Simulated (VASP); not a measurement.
# MnH2O2 (Pyrochroite) (P-3m1) in VASP: further runs, part 3 of 3

VASP 6.6.1. Earlier steps stand in the parts before.

**5. Single point, PBE, collinear spin, ferromagnetic start**

Input file INCAR:

```
  ADDGRID = F
  ALGO = Normal
  EDIFF = 1E-6
  ENCUT = 400
  GGA = PE
  ISIF = 2
  ISMEAR = 0
  ISPIN = 2
  LASPH = T
  LCHARG = F
  LMAXMIX = 4
  LORBIT = 11
  LREAL = Auto
  LWAVE = F
  MAGMOM = 4 0 0 0 0
  NELM = 100
  PREC = Accurate
  SIGMA = 0.05
```

Input file KPOINTS:

```
k-points
0
Gamma
  5 5 3
```

Input file POSCAR:

```
MnH2O2
1.0
    3.2500000000      0.0000000000      0.0000000000
   -1.6250000000      2.8145825623      0.0000000000
    0.0000000000      0.0000000000      4.4800000000
Mn O H
1 2 2
Direct
    0.0000000000      0.0000000000      0.0000000000
    0.6666666667      0.3333333333      0.7740000000
    0.3333333333      0.6666666667      0.2260000000
    0.6666666667      0.3333333333      0.5540000000
    0.3333333333      0.6666666667      0.4460000000
```

Potentials or basis: VASP PAW PBE potentials, release 64 (Mn_pv, O, H).

Launch:

```sh
> cat potpaw_PBE.64/Mn_pv/POTCAR potpaw_PBE.64/O/POTCAR potpaw_PBE.64/H/POTCAR > POTCAR
> mpirun -np 1 vasp_std > vasp.out
```

OUTCAR:

```text
EDIFF = 1E-6
   ENCUT = 400
   GGA = PE
   ISIF = 2
   ISMEAR = 0
   ISPIN = 2
   LASPH = T
   LORBIT = 11
   LREAL = Auto
   NELM = 100
   PREC = Accurate

 Found     12 irreducible k-points:

 Following reciprocal coordinates:
            Coordinates               Weight
  0.000000  0.000000  0.000000      1.000000
  0.200000 -0.000000  0.000000      6.000000
  0.400000 -0.000000  0.000000      6.000000
  0.200000  0.200000  0.000000      6.000000
  0.400000  0.200000  0.000000      6.000000
  0.000000  0.000000  0.333333      2.000000
   k-points           NKPTS =     12   k-points in BZ     NKDIM =     12   number of bands    NBANDS=     19
   number of dos      NEDOS =    301   number of ions     NIONS =      5
   total plane-waves  NPLWV =  17280
   dimension x,y,z NGX =    24 NGY =   24 NGZ =   30
   dimension x,y,z NGXF=    48 NGYF=   48 NGZF=   60
   ions per type =               1   2   2
   NGX,Y,Z   is equivalent  to a cutoff of  12.28, 12.28, 11.13 a.u.
   NGXF,Y,Z  is equivalent  to a cutoff of  24.55, 24.55, 22.27 a.u.
 SYSTEM =  unknown system
   PREC   = accura    normal or accurate (medium, high low for compatibility)
   ISTART =      0    job   : 0-new  1-cont  2-samecut
   ICHARG =      2    charge: 1-file 2-atom 10-const
   ISPIN  =      2    spin polarized calculation?
   LNONCOLLINEAR =      F non collinear calculations
   LSORBIT =      F    spin-orbit coupling
   LASPH  =      T    aspherical Exc in radial PAW
   ENCUT  =  400.0 eV  29.40 Ry    5.42 a.u.   5.30  5.30  7.31*2*pi/ulx,y,z
   NELM   =    100;   NELMIN=  2; NELMDL= -5     # of ELM steps
   EDIFF  = 0.1E-05   stopping-criterion for ELM
   LREAL  =      T    real-space projection
   EDIFFG = 0.1E-04   stopping-criterion for IOM
   NSW    =      0    number of steps for IOM
   IBRION =     -1    ionic relax: 0-MD 1-quasi-New 2-CG
   NFREE  =      0    steps in history (QN), initial steepest desc. (CG)
   ISIF   =      2    stress and relaxation
   ISYM   =      2    0-nonsym 1-usesym 2-fastsym
   POTIM  = 0.5000    time-step for ionic-motion
   TEBEG  =    0.0;   TEEND  =   0.0 temperature during run
   PSTRESS=    0.0 pullay stress
   NELECT =      27.0000    total number of electrons
   NUPDOWN=      -1.0000    fix difference up-down
   EMIN   =  10.00;   EMAX   =-10.00  energy-range for DOS
   EFERMI =   0.00;   METHOD = LEGACY
   ISMEAR =     0;   SIGMA  =   0.05  broadening in eV -4-tet -1-fermi 0-gaus
   EFERMI_NEDOS =   21; number of points for ismear=-14 and -15
   IALGO  =     38    algorithm
   IMIX   =      4    mixing-type and parameters
     AMIX     =   0.40;   BMIX     =  1.00
     AMIX_MAG =   1.60;   BMIX_MAG =  1.00
  volume/ion in A,a.u.               =       8.20        55.31
  Fermi-wavevector in a.u.,A,eV,Ry     =   1.424528  2.691967 27.610027  2.029280
  Thomas-Fermi vector in A             =   2.545009
   LORBIT       =     11    0 simple, 1 ext, 2 COOP (PROOUT), +10 PAW based schemes
   GGA     = PE    functional components
   LHFCALC =     F    Hartree Fock is set to
   AEXX    =    0.0000 exact exchange contribution
   IVDW    =     0    specifies the selected vdW correction
   LEPSILON=     F    determine dielectric tensor
   LRPA    =     F    only Hartree local field effects (RPA)
 spin polarized calculation
 Gauss-broadening in eV      SIGMA  =   0.05
  energy-cutoff  :      400.00
  volume of cell :       40.98
 maximum number of plane-waves:       757
 NGX is ok and might be reduce to    24
   NGX = 11   NGY = 11   NGZ = 15

 number of electron      27.0000014 magnetization       4.9999600

 Free energy of the ion-electron system (eV)
  ---------------------------------------------------
  ext. energy  EPLUGINS =         0.00000000
  ---------------------------------------------------
  free energy    TOTEN  =       -31.07688865 eV

  energy without entropy =      -31.07688863  energy(sigma->0) =      -31.07688864

 E-fermi :   5.3488     XC(G=0): -10.4919

 val. band max:        5.1819236742   @ k =   0.0000   0.0000   0.3333
 cond. band min:       5.5053162035   @ k =   0.0000   0.0000   0.0000
 fundamental gap:      0.3233925293
 Fermi energy:         5.3487550137

 spin component 1

 k-point     1 :       0.0000    0.0000    0.0000
  band No.  band energies     occupation
      1     -45.0380      1.00000
      2     -44.9379      1.00000
      3     -44.9379      1.00000
      4     -16.8524      1.00000
      5     -15.4293      1.00000
      6      -5.4781      1.00000
[... 11 lines left out ...]
     18       9.1103      0.00000
     19      14.3386      0.00000

 k-point     2 :       0.2000   -0.0000    0.0000
  band No.  band energies     occupation
      1     -45.0367      1.00000
      2     -44.9510      1.00000
      3     -44.9412      1.00000
      4     -16.6301      1.00000
      5     -15.4946      1.00000
      6      -5.0824      1.00000
[... 11 lines left out ...]
     18      10.4204      0.00000
     19      13.8828      0.00000

 k-point     3 :       0.4000   -0.0000    0.0000
  band No.  band energies     occupation
      1     -45.0337      1.00000
      2     -44.9711      1.00000
      3     -44.9459      1.00000
      4     -16.1669      1.00000
      5     -15.6766      1.00000
      6      -4.1630      1.00000
[... 38 lines left out ...]
      1     -45.0327      1.00000
      2     -44.9704      1.00000
      3     -44.9546      1.00000
      4     -15.9661      1.00000
      5     -15.7800      1.00000
      6      -3.7413      1.00000
[... 11 lines left out ...]
     18      11.2823      0.00000
     19      12.1167      0.00000

 k-point     6 :       0.0000    0.0000    0.3333
  band No.  band energies     occupation
      1     -45.0387      1.00000
      2     -44.9378      1.00000
      3     -44.9378      1.00000
      4     -16.5452      1.00000
      5     -15.8273      1.00000
      6      -4.7658      1.00000
[... 11 lines left out ...]
     18       9.6104      0.00000
     19      13.3443      0.00000

 [... further k-points ...]

 spin component 2

 k-point     1 :       0.0000    0.0000    0.0000
  band No.  band energies     occupation
      1     -40.2085      1.00000
      2     -40.0866      1.00000
      3     -40.0866      1.00000
      4     -16.6330      1.00000
      5     -15.2270      1.00000
      6      -5.1305      1.00000
[... 11 lines left out ...]
     18       9.7365      0.00000
     19      15.2675      0.00000

 k-point     2 :       0.2000   -0.0000    0.0000
  band No.  band energies     occupation
      1     -40.2063      1.00000
      2     -40.1045      1.00000
      3     -40.0909      1.00000
      4     -16.4147      1.00000
      5     -15.2904      1.00000
      6      -4.7597      1.00000
[... 11 lines left out ...]
     18      11.2078      0.00000
     19      15.0655      0.00000

 k-point     3 :       0.4000   -0.0000    0.0000
  band No.  band energies     occupation
      1     -40.2018      1.00000
      2     -40.1319      1.00000
      3     -40.0972      1.00000
      4     -15.9606      1.00000
      5     -15.4686      1.00000
      6      -3.9014      1.00000
[... 38 lines left out ...]
      1     -40.2003      1.00000
      2     -40.1308      1.00000
      3     -40.1090      1.00000
      4     -15.7624      1.00000
      5     -15.5722      1.00000
      6      -3.4938      1.00000
[... 11 lines left out ...]
     18      11.8752      0.00000
     19      13.2549      0.00000

 k-point     6 :       0.0000    0.0000    0.3333
  band No.  band energies     occupation
      1     -40.2093      1.00000
      2     -40.0865      1.00000
      3     -40.0865      1.00000
      4     -16.3318      1.00000
      5     -15.6147      1.00000
      6      -4.4203      1.00000
[... 11 lines left out ...]
     18      10.5840      0.00000
     19      14.1005      0.00000

 [... further k-points ...]

------------------------ aborting loop because EDIFF is reached ----------------------------------------

  FORCE on cell =-STRESS in cart. coord.  units (eV):
  Direction    XX          YY          ZZ          XY          YZ          ZX
  --------------------------------------------------------------------------------------
  -------------------------------------------------------------------------------------
  Total        1.8203220      1.8203220      0.7260208      0.0000000     -0.0000000      0.0000000
  in kB       71.1677805     71.1677805     28.3846962      0.0000000     -0.0000000      0.0000000
  external PRESSURE =      56.9067524 kB  Pullay stress =       0.0000000 kB

 VOLUME and BASIS-vectors are now :
 -----------------------------------------------------------------------------
  energy-cutoff  :      400.00
  volume of cell :       40.98
      direct lattice vectors                 reciprocal lattice vectors
     3.250000000  0.000000000  0.000000000     0.307692308  0.177646237  0.000000000
    -1.625000000  2.814582562  0.000000000     0.000000000  0.355292473  0.000000000
     0.000000000  0.000000000  4.480000000     0.000000000  0.000000000  0.223214286

 POSITION                                       TOTAL-FORCE (eV/Angst)
 -----------------------------------------------------------------------------------
      0.00000      0.00000      0.00000         0.000000      0.000000      0.000000
      1.62500      0.93819      3.46752        -0.000000      0.000000     -1.232659
     -0.00000      1.87639      1.01248         0.000000     -0.000000      1.232659
      1.62500      0.93819      2.48192         0.000000      0.000000      0.352041
     -0.00000      1.87639      1.99808         0.000000     -0.000000     -0.352041
 -----------------------------------------------------------------------------------
    total drift:                               -0.000000      0.000000      0.000000

  FREE ENERGIE OF THE ION-ELECTRON SYSTEM (eV)
  ---------------------------------------------------
  free  energy   TOTEN  =       -31.0768886475 eV

  energy  without entropy=      -31.0768886261  energy(sigma->0) =      -31.07688864

 total charge

# of ion       s       p       d       tot
------------------------------------------
    1        0.210   6.203   4.979  11.392
    2        1.584   3.584   0.000   5.168
    3        1.584   3.584   0.000   5.168
    4        0.607   0.114   0.000   0.721
    5        0.607   0.114   0.000   0.721
--------------------------------------------------
tot          4.592  13.600   4.979  23.170

 magnetization (x)

# of ion       s       p       d       tot
------------------------------------------
    1        0.026   0.026   4.433   4.486
    2        0.018   0.082   0.000   0.100
    3        0.018   0.082   0.000   0.100
    4        0.007   0.003   0.000   0.010
    5        0.007   0.003   0.000   0.010
--------------------------------------------------
tot          0.077   0.195   4.433   4.705
```

OSZICAR:

```text
N       E                     dE             d eps       ncg     rms          rms(c)
DAV:   1     0.224878304124E+03    0.22488E+03   -0.13487E+04   936   0.126E+03
DAV:   2    -0.196802204418E+02   -0.24456E+03   -0.23627E+03  1061   0.374E+02
DAV:   3    -0.344697715499E+02   -0.14790E+02   -0.14654E+02  1035   0.104E+02
DAV:   4    -0.346595632607E+02   -0.18979E+00   -0.18950E+00   975   0.129E+01
DAV:   5    -0.346621383447E+02   -0.25751E-02   -0.25749E-02  1022   0.155E+00    0.179E+01
DAV:   6    -0.312755742403E+02    0.33866E+01   -0.24585E+01  1088   0.457E+01    0.164E+01
DAV:   7    -0.310953002046E+02    0.18027E+00   -0.19113E+00   944   0.187E+01    0.103E+01
DAV:   8    -0.310864411235E+02    0.88591E-02   -0.23491E-01  1025   0.463E+00    0.538E+00
DAV:   9    -0.310740733955E+02    0.12368E-01   -0.38337E-02   984   0.205E+00    0.786E-01
DAV:  10    -0.310760734701E+02   -0.20001E-02   -0.16083E-02  1010   0.126E+00    0.271E-01
DAV:  11    -0.310766670896E+02   -0.59362E-03   -0.74630E-04   972   0.269E-01    0.837E-02
DAV:  12    -0.310768410318E+02   -0.17394E-03   -0.17576E-04   960   0.128E-01    0.476E-02
DAV:  13    -0.310768838514E+02   -0.42820E-04   -0.54123E-05   972   0.573E-02    0.220E-02
DAV:  14    -0.310768876947E+02   -0.38433E-05   -0.53059E-06  1002   0.193E-02    0.669E-03
DAV:  15    -0.310768886475E+02   -0.95282E-06   -0.12303E-06   756   0.812E-03
   1 F= -.31076889E+02 E0= -.31076889E+02  d E =-.213787E-07  mag=     5.0000
```

stdout:

```text
POSCAR found type information on POSCAR MnO H
 POSCAR found :  3 types and       5 ions
 scaLAPACK will be used
 -----------------------------------------------------------------------------
|                                                                             |
|                                                                             |
|     You have a (more or less) 'small supercell' and for smaller cells       |
|     it is recommended to use the reciprocal-space projection scheme!        |
|     The real-space optimization is not efficient for small cells and it     |
|     is also less accurate ...                                               |
|     Therefore, set LREAL=.FALSE. in the INCAR file.                         |
|                                                                             |
 -----------------------------------------------------------------------------

 LDA part: xc-table for (Slater+PW92), standard interpolation
 POSCAR, INCAR and KPOINTS ok, starting setup
 FFT: planning ... GRIDC
 FFT: planning ... GRID_SOFT
 FFT: planning ... GRID
 WAVECAR not read
 entering main loop
```

Wall time 20 s (1 thread of Intel Xeon 6975P-C (Granite Rapids), shared host); peak memory 0.16 GiB.

These settings aren't checked as converged: the numbers below hold their error.

Results:

* Free energy: -31.0769 eV
* Largest force: 1.233 eV/Å
* Band gap on the k mesh: 0.32 eV, indirect (least direct gap 0.46 eV)
* Net moment: 5.00 μB per cell
* Site moments: Mn +4.49; O +0.10; H +0.01 μB
* Valence electrons inside the program's atomic spheres: Mn 11.39; O 5.17; H 0.72

Caveat: the k mesh is coarse (spacing up to 0.47 Å⁻¹), so the values aren't converged; the cutoff is under 1.25 times the usual one of these potentials, so pressure, stress and relaxed cells hold a basis-set (Pulay) error; an odd mesh through Γ misses points on the zone boundary, where band edges often lie; a cell with one magnetic atom can't hold antiferromagnetic order, which such compounds often take; forces of over 1 eV/Å show positions far from the minimum, so gaps and moduli don't describe the material at rest.

**6. Single point, PBE, collinear spin, ferromagnetic start**

INCAR is that of step 5.

KPOINTS is that of step 5.

Input file POSCAR:

```
MnH2O2
1.0
    3.2500000000      0.0000000000      0.0000000000
   -1.6250000000      2.8145825623      0.0000000000
    0.0000000000      0.0000000000      4.4800000000
Mn O H
1 2 2
Direct
    0.0320340000      0.0048070000      0.0073130000
    0.6651600000      0.2989960000      0.7797920000
    0.3278260000      0.6568010000      0.2227110000
    0.6398940000      0.3018500000      0.5609210000
    0.3098290000      0.6458780000      0.4516750000
```

Potentials or basis: VASP PAW PBE potentials, release 64 (Mn_pv, O, H).

Launch:

```sh
> cat potpaw_PBE.64/Mn_pv/POTCAR potpaw_PBE.64/O/POTCAR potpaw_PBE.64/H/POTCAR > POTCAR
> mpirun -np 1 vasp_std > vasp.out
```

Run time: 74 s. Hardware: 1 thread of Intel Xeon 6975P-C (Granite Rapids), shared host; peak memory 0.17 GiB.

These settings aren't checked as converged: the numbers below hold their error.

What came out:

```yaml
Free_energy: -30.9349 eV
Largest_force: 3.072 eV/Å
Band_gap_on_the_k_mesh: 0.07 eV, indirect (least direct gap 0.21 eV)
Net_moment: 5.00 μB per cell
Site_moments: Mn +4.47; O +0.10; H +0.01 μB
Valence_electrons_inside_the_program's_atomic_spheres: Mn 11.42; O 5.17, 5.14; H 0.72, 0.66
```

Caveat: the k mesh is coarse (spacing up to 0.47 Å⁻¹), so the values aren't converged; the cutoff is under 1.25 times the usual one of these potentials, so pressure, stress and relaxed cells hold a basis-set (Pulay) error; an odd mesh through Γ misses points on the zone boundary, where band edges often lie; a cell with one magnetic atom can't hold antiferromagnetic order, which such compounds often take.
